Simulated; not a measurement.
# SrZn2Sb2: equation of state with PBE

Crystal: SrZn2Sb2.

```
Sb Sr Zn
1.0
     4.50000    0.00000    0.00000
    -2.25000    3.89711    0.00000
     0.00000    0.00000    7.71600
Sb Sr Zn
2 1 2
Direct
  0.66667 0.33333 0.73120
  0.33333 0.66667 0.26880
  0.00000 0.00000 0.00000
  0.66667 0.33333 0.36890
  0.33333 0.66667 0.63110
```

```yaml
Program: an electronic-structure code
Task: equation of state
Functional: PBE
Potentials_or_basis: built-in PAW
Cutoff: 420 eV
Density_cutoff: 1680 eV
k_mesh: 7 × 7 × 4
Occupations: fermi-dirac, width 0.05 eV
Spin: no spin polarisation
```

```yaml
Equilibrium_volume: 27.87 Å³/atom
Bulk_modulus_at_fixed_shape_and_positions: 44 GPa
Pressure_derivative_of_the_bulk_modulus: 4.5
```

Energy against volume, from the lowest point:
| volume (Å³/atom) | energy (meV/atom) |
| --- | --- |
| 25.439 | 34.09 |
| 25.981 | 19.68 |
| 26.522 | 9.47 |
| 27.063 | 3.04 |
| 27.604 | 0.00 |
| 28.146 | 0.01 |
| 28.687 | 2.76 |

All runs of the series together: 28 s on 2 threads of AMD EPYC 7B13 (Zen 3), on a shared host.

Caveat: the cell was scaled at fixed shape and fractional positions, which overstates the stiffness of a crystal with free parameters, most of all of layers and chains. The run has no spin-orbit coupling, so splittings on Sb are missing.
